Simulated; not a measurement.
**NbRh3, a database entry at a rescaled volume**

```
CELL_PARAMETERS angstrom
3.82360 0.00000 0.00000
0.00000 3.82360 0.00000
0.00000 0.00000 3.82360
ATOMIC_POSITIONS crystal
Nb 0.00000 0.00000 0.00000
Rh 0.00000 0.50000 0.50000
Rh 0.50000 0.00000 0.50000
Rh 0.50000 0.50000 0.00000
```

The numbers come from plane-wave PAW DFT: PBE, spin-orbit coupling, 420 eV, 9×9×9 Γ-centred k points, fermi-dirac occupations (width 0.014 eV). Nothing was relaxed.

The state carries no moments; the state need not be the lowest.

Task: What happens at the Fermi level?

Result: It is a metal, with about 2.3 states/eV a cell as the mean within 0.25 eV of the Fermi level, mostly Rh d (78 %).

Task: What does the stress say?

Result: The pressure is 15.3 GPa (compression positive), so with the atoms held at these fractions the cell would first expand.

Task: What is the formation energy?

Result: -0.50 eV an atom against the elements' usual phases (free molecules for gases, crystals otherwise, with no correction for O₂ or N₂), so it is bound against them; other compounds may still compete. Relaxing would lower it.

Task: Which element gives electrons and which takes them?

Result: Bader charges in e: Nb +1.40, Rh -0.47. In the mean Nb gives up most and Rh takes most.

Origin: a database entry at a rescaled volume. Caveats: atoms or cell far from equilibrium.

Timing: the run behind this (4 atoms in its input) took 25 s of wall time on 2 threads (processor not recorded). The program was a development build.
